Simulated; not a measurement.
## W3N4 under pressure: fit and missing row

W3N4, Pm-3m, a = 4.180 Å. The structure is a COD entry; whether it is the stable form wasn't checked. The program: PBEsol, PAW, 420 eV, Γ-centred 8×8×8 mesh on 7 atoms, Gaussian smearing 0.10 eV; no spin polarisation. Cell and atoms are relaxed at each pressure, and no other structure is tried, so the rows at high pressure may lie past a change of phase.

```
V (Å³/atom) P (GPa)
          ?    30.00
     10.055    14.94
     10.222     7.97
     10.349     3.06
     10.433     0.00
     10.518    -3.00
```

**Question.** Take V0 = 10.433 Å³/atom, fit the third-order Birch–Murnaghan form to the other rows, and predict the missing volume.

**Answer.** With the Eulerian strain f = ½[(V0/V)^(2/3) − 1] and y = P/[3f(1 + 2f)^(5/2)], the form is the line y = B0 + 1.5 B0 (B0′ − 4) f. Rows (f, y): 0.01245, 376.1; 0.00686, 374.3; 0.00270, 372.7; -0.00270, 375.4. Means f = 0.004828, y = 374.62; Σ(Δf)² = 0.0001234, ΣΔfΔy = 0.008844; the slope is their ratio. y = 374.3 + 71.66 f GPa, so B0 = 374.3 GPa and B0′ = 4 + 2 × (71.66)/(3 × 374.3) = 4.13. P = 30.00 GPa is met at f = 0.02369 (y = 376.00), so V = V0 (1 + 2f)^(−3/2) = 9.733 Å³/atom. The run gave 9.737 Å³/atom, so the fit is 0.004 Å³/atom too low, a small miss on the scale of the series. The form still works here, 84 % of the fitted range beyond its end. With a term in f² added B0′ becomes 3.39, so this figure hangs on the form.

Spin–orbit coupling is left out, which can shift energies with elements as heavy as these.

The bulk modulus of 374.3 GPa marks W3N4 in this structure as very stiff. The probable reason is strong covalent mixing of W 5d and N 2p states together with a high density of valence electrons, so that compression quickly meets both the resistance of the bonds to shortening and Pauli repulsion between overlapping electron clouds.

The pressure derivative is much less secure than the modulus. The values of y don't rise steadily with f: the expanded cell lies above the two mildly compressed ones. Near zero strain, y is a small pressure divided by a small strain, so rounding in the volumes alone can produce scatter of this size. The difference between 4.13 and 3.39 therefore needn't reflect any real change in bonding. The good prediction at 30.00 GPa is a weak test of the derivative too, since at such modest strain the volume is governed mainly by V0 and B0. It does suggest a smooth compression within this structure. High incompressibility doesn't by itself establish hardness, which also depends on resistance to shear.

Timing: 6 of the runs behind this (inputs of 7 atoms) took 9.3 to 24 s of wall time each (median 12 s), on 2 threads of Arm Neoverse V1 or Intel Xeon Platinum 8375C (Ice Lake). Of these: PBEsol cell relaxation, 14 s. Launch command of the longest: `dft run input.yaml --threads 2 --pin off --max-ram 5120MiB --backend cpu --events-out ev --progress --plain --runs-dir out`. The hosts were shared, and the program was a development build.
